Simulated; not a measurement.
A relaxation computed with an electronic-structure code, from input to last step.

```yaml
crystal:
  lattice:
    - [-1.9951071229, 1.9951071229, 4.6879283681]
    - [1.9951071229, -1.9951071229, 4.6879283681]
    - [1.9951071229, 1.9951071229, -4.6879283681]
  atoms:
    - { symbol: Zr, position: [0.0, 0.0, 0.0] }
    - { symbol: Ga, position: [0.5, 0.5, 0.0] }
    - { symbol: Ga, position: [0.75, 0.25, 0.5] }
    - { symbol: Ga, position: [0.25, 0.75, 0.5] }
basis:
  ecutwfc: 420
kpoints:
  mp_grid: { grid: [14, 14, 14] }
hamiltonian:
  xc: pbe
scf:
  occupations: { method: gaussian, width: 0.1 }
output:
  forces: true
  stress: true
  eigenvalues: true
relax:
  adjacent_minimum: "off"
  f_tol: 0.01
  max_steps: 30
  cell: { stress_tol: 0.1, fix: [volume] }
```

```bash
dft run input.yaml --threads 1 --pin off --max-ram 2560MiB --backend cpu --events-out ev --progress --plain --runs-dir out
```

Level of theory: DFT PBE, scalar-relativistic, plane waves, PAW.

The volume is held at 1.06 times that of the relaxed cell.

Of 4 frames 3 are shown, positions in Å and forces in eV/Å; the SCF threshold varies from step to step. Steps run on the plane waves of an earlier cell, with a Pulay correction in the pressure. The basis is chosen afresh for the last frame, the zero of the energies, and at times for earlier ones too; energy and pressure step there, also at an unchanged geometry.

```xyz
4
Lattice="-1.9951 1.9951 4.6879 1.9951 -1.9951 4.6879 1.9951 1.9951 -4.6879" Properties=species:S:1:pos:R:3:forces:R:3 pbc="T T T" step=1 free_energy_over_end_meV_per_atom=0.03 pressure_GPa=-4.99
Zr    0.0000    0.0000    0.0000    0.0000    0.0000    0.0000
Ga    0.0000    0.0000    4.6879    0.0000    0.0000    0.0000
Ga    0.0000    1.9951    2.3440    0.0000    0.0000    0.0000
Ga    1.9951    0.0000    2.3440    0.0000    0.0000    0.0000
4
Lattice="-1.9923 1.9923 4.7010 1.9923 -1.9923 4.7010 1.9923 1.9923 -4.7010" Properties=species:S:1:pos:R:3:forces:R:3 pbc="T T T" step=2 free_energy_over_end_meV_per_atom=0.01 pressure_GPa=-4.96
Zr    0.0000    0.0000    0.0000    0.0000    0.0000    0.0000
Ga    0.0000    0.0000    4.7010    0.0000    0.0000    0.0000
Ga    0.0000    1.9923    2.3505    0.0000    0.0000    0.0000
Ga    1.9923    0.0000    2.3505    0.0000    0.0000    0.0000
4
Lattice="-1.9934 1.9934 4.6960 1.9934 -1.9934 4.6960 1.9934 1.9934 -4.6960" Properties=species:S:1:pos:R:3:forces:R:3 pbc="T T T" step=4 free_energy_over_end_meV_per_atom=0.00 pressure_GPa=-4.97
Zr    0.0000    0.0000    0.0000    0.0000    0.0000    0.0000
Ga    0.0000    0.0000    4.6960    0.0000    0.0000    0.0000
Ga    0.0000    1.9934    2.3480    0.0000    0.0000    0.0000
Ga    1.9934    0.0000    2.3480    0.0000    0.0000    0.0000
```

It took 110 s on 1 thread of Arm Neoverse V2, on a shared host, peak memory 0.7 GiB.